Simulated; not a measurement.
**Zincblende CdTe, cell of 2 atoms**

Wanted: energy, pressure and frontier levels of the defect-free cell (PBEsol, HSE06 and r²SCAN).

All numbers are computed with an electronic-structure code (PAW, plane waves).

## (1) Starting point

2 atoms (1 Cd, 1 Te); a = 4.589 Å, b = 4.589 Å, c = 4.589 Å, α = 60.00°, β = 60.00°, γ = 60.00°.

Plan of the steps: (2) PBEsol single point at a 6×6×6 mesh, on 7 threads of Arm Neoverse-V2; (3) HSE06 single point at a 6×6×6 mesh, on 7 threads of Arm Neoverse-V2; (4) r²SCAN single point at a 6×6×6 mesh, on 7 threads of Arm Neoverse-V2.

## (2) PBEsol single point

in.yaml reads:

```yaml
crystal:
  lattice:
    - [0.000000, 3.244638, 3.244638]
    - [3.244638, 0.000000, 3.244638]
    - [3.244638, 3.244638, 0.000000]
  atoms:
    - { symbol: Cd, position: [0.000000, 0.000000, 0.000000] }
    - { symbol: Te, position: [0.250000, 0.250000, 0.250000] }
kpoints:
  mp_grid: { grid: [6, 6, 6] }
  band_path: { path: [VBM, CBM], npoints: 2 }
hamiltonian:
  xc: pbesol
scf:
  occupations: { method: fermi_dirac, width: 0.01 }
output:
  forces: true
  eigenvalues: true
  stress: true
  populations: true
```

## (3) HSE06 on the same atoms

in.yaml: that of step 2 with these lines changed.

```diff
@@ -12,3 +12,3 @@
 hamiltonian:
-  xc: pbesol
+  xc: hse06
 scf:
@@ -18,3 +18,2 @@
   eigenvalues: true
-  stress: true
   populations: true
```

## (4) r²SCAN on the same atoms

in.yaml: that of step 3 with these lines changed.

```diff
@@ -12,3 +12,3 @@
 hamiltonian:
-  xc: hse06
+  xc: r2scan
 scf:
```

Before running it: what results should come out? Wanted: for each run, top filled to lowest empty; gap over the zone; energy; pressure.

The runs gave:

```
 level                     time  top filled to lowest empty (eV)  gap over the zone (eV)  energy (eV/atom)  pressure (GPa)
PBEsol    3.3 s (7 CPU threads)                             0.65                    0.65        -7543.1686            0.02
 HSE06  3.6 min (7 CPU threads)                             1.62                    1.62        -7621.8130               -
r²SCAN    2.4 s (7 CPU threads)                             1.27                    1.27        -7632.0636               -
```

**Reading.** At the same k points, PBEsol gives a spacing 0.98 eV smaller and r²SCAN gives a spacing 0.36 eV smaller than the 1.62 eV of HSE06. Measured gap of CdTe: 1.592 eV (an exciton energy, a little under the gap; 0 K; “Photoluminescence characteristics of Cd1-xMnxTe single crystals grown by the vertical Bridgman method”, 2012, pmc:3275455). PBEsol gives 0.65 eV (-59.4 %). Other levels miss it by +2 % (HSE06), -20 % (r²SCAN). The calculated gaps hold no lattice vibrations or excitons. Exact exchange costs time: HSE06 ran about 66 times as long as PBEsol on the same kind of device. Spin–orbit coupling is left out, which matters for the band edges of the heavier elements here.

**Sources of the measured values.**

“Photoluminescence characteristics of Cd1-xMnxTe single crystals grown by the vertical Bridgman method”, 2012, pmc:3275455 reports, for a bulk crystal of CdTe at 0 K: band gap 1.592 eV (an exciton energy, a little under the gap).
